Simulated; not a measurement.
Level of theory: DFT PBE, scalar-relativistic, plane waves, PAW. Settings: cutoff 420 eV, Γ-centred meshes spaced at most about 0.3 Å⁻¹, and about 0.25 Å⁻¹ or finer for metals (2π included), Gaussian smearing. No spin polarisation.

All energies are static (0 K, no zero-point motion).

Compare these two cells of P₃Ir, each relaxed at this level.

A. Space group R-3m (No. 166), trigonal, a = 6.885 Å, c = 8.860 Å. P is surrounded by 2 P at 2.20 Å, 1 Ir at 2.38 Å, 1 Ir at 2.61 Å and 2 P at 2.78 Å; Ir has 3 P at 2.38 Å and 3 P at 2.61 Å.

B. Space group Im-3 (No. 204), cubic, a = 8.080 Å. P is surrounded by 2 P at 2.26–2.35 Å and 2 Ir at 2.36 Å; around Ir lie 6 P at 2.36 Å.

Question: Which is lower in energy, and by how much?

Answer: B is lower, by 0.54 eV/atom. A has space group R-3m (No. 166), 15.2 Å³/atom and no gap on its mesh; B has space group Im-3 (No. 204), 16.5 Å³/atom and a gap of 0.13 eV. Counting P atoms around Ir (those within 1.25 times the shortest such distance or 1.15 times the sum of covalent radii; a plus sign parts nearer from farther groups), A has Ir 3+3 and B has Ir 6. A and B both hold P–P units of three or more atoms. The lower one is the more open, so pressure narrows the difference. Origin: A, invented; B, reached from a Materials Project cell.

These runs have no spin–orbit coupling, which can matter for Ir. Kohn–Sham gaps at this level usually fall short of measured ones. Cells relaxed within their symmetry can be saddle points.
